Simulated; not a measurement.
A first try at a scan of the Hubbard U of MnO, space group Fm-3m, using the program through its Python package.

`mno.xyz`
```text
2
Lattice="0.0 2.223 2.223 2.223 0.0 2.223 2.223 2.223 0.0" Properties=species:S:1:pos:R:3:initial_magmoms:R:1 pbc="T T T"
Mn    0.00000000    0.00000000    0.00000000  5.20
O     2.22300000    2.22300000    2.22300000  0.00
```

`plus_u_mno.py`:
```python
'''How the states of MnO follow the Hubbard U.'''

import logging
import sys

import dft as az
import numpy as np
import pandas as pd

logging.basicConfig(stream=sys.stdout, format='%(levelname)s %(message)s')
log = logging.getLogger('dft_job')
log.setLevel(logging.INFO)


def count_gap(report):
    # lowest empty less highest filled band, counting bands; zero where they overlap
    return max(report.get('gap_by_band_count_ev') or 0.0, 0.0)


def main() -> None:
    cell = az.Crystal.from_extxyz('mno.xyz')

    setup = (
        cell.calculation()
        .functional(az.Functional.PBE, dispersion='d4')
        .spin('collinear')
        .kpoints(mesh=(8, 8, 8))
        .occupations('Fermi-Dirac', width=0.05)
        .basis(16 * az.Ha)
        .band_table()
    )
    rows = []
    for u in [0.0, 2.0, 4.0, 6.0]:
        r = setup.hubbard('Mn', 'd', u_eff=u).report
        shell = r['hubbard']['n_scf']
        rows.append((u, count_gap(r), sum(shell) / len(shell), max(abs(m) for m in r['site_moments_mub']), r['n_iterations']))
    print(pd.DataFrame(rows, columns=['U_eff eV', 'gap by band count eV', 'Mn d occupation (projector)', 'largest moment muB', 'iterations']).round(4).to_string(index=False))


if __name__ == '__main__':
    main()
```

```console
$ python plus_u_mno.py
Traceback (most recent call last):
  File "plus_u_mno.py", line 41, in <module>
    main()
    ~~~~^^
  File "plus_u_mno.py", line 34, in main
    r = setup.hubbard('Mn', 'd', u_eff=u).report
        ^^^^^^^^^^^^^^^^^^^^^^^^^^^^^^^^^^^^^^^^
AttributeError: 'Calculation' object has no attribute 'report'
$ echo $?
1
```

Find the fault and give the corrected script.

The fault: the calculation is never run. Mended:

```diff
--- before
+++ after
@@ -33,3 +33,3 @@
     for u in [0.0, 2.0, 4.0, 6.0]:
-        r = setup.hubbard('Mn', 'd', u_eff=u).report
+        r = setup.hubbard('Mn', 'd', u_eff=u).run().report
         shell = r['hubbard']['n_scf']
```

With that change:

```console
$ python plus_u_mno.py
DeckWarning: where an SCF of this run starts from atoms to list the orders of its open shells, Mn (site 0, from 0) starts with 5.00 μB on its 3d shell, in the place of the 5.20 μB that the deck gives it: its open shells can hold no more by Hund's first rule. To start from spheres of the given moment, type scf.initial_density.shell_occupations: []
 U_eff eV  gap by band count eV  Mn d occupation (projector)  largest moment muB  iterations
      0.0                0.0000                       5.3727              4.0553          11
      2.0                0.0000                       5.2926              4.2375          11
      4.0                0.1408                       5.2518              4.2786          13
      6.0                0.4369                       5.2164              4.3117          10
```
(Warnings from the package without file and line.)

Other magnetic orders than the one started from may lie lower. Dispersion corrections can be off by several per cent in the lattices of metals, and by several GPa in the pressure at a fixed cell. A gap by band count of zero or less means overlapping bands, a metal. With one magnetic atom the cell can hold only ferromagnetic order. The starting cell is as deposited in a crystallographic database; the results hold for this polymorph, which needn't be the stable one. Gaps and levels are Kohn-Sham values on a finite set of k-points. Shell occupations and the effect of U depend on the projectors; a run with no .spin step is spin-unpolarised, and each U may end in a state that isn't the lowest. It ran for 8.9 s on 1 thread of AMD EPYC 7B13 (Zen 3), on a shared host, peak memory 0.45 GiB.

(A comment or docstring line of the script was reworded after the run, the code is as it ran; lines on the test bed's own set-up are left out of the output.)
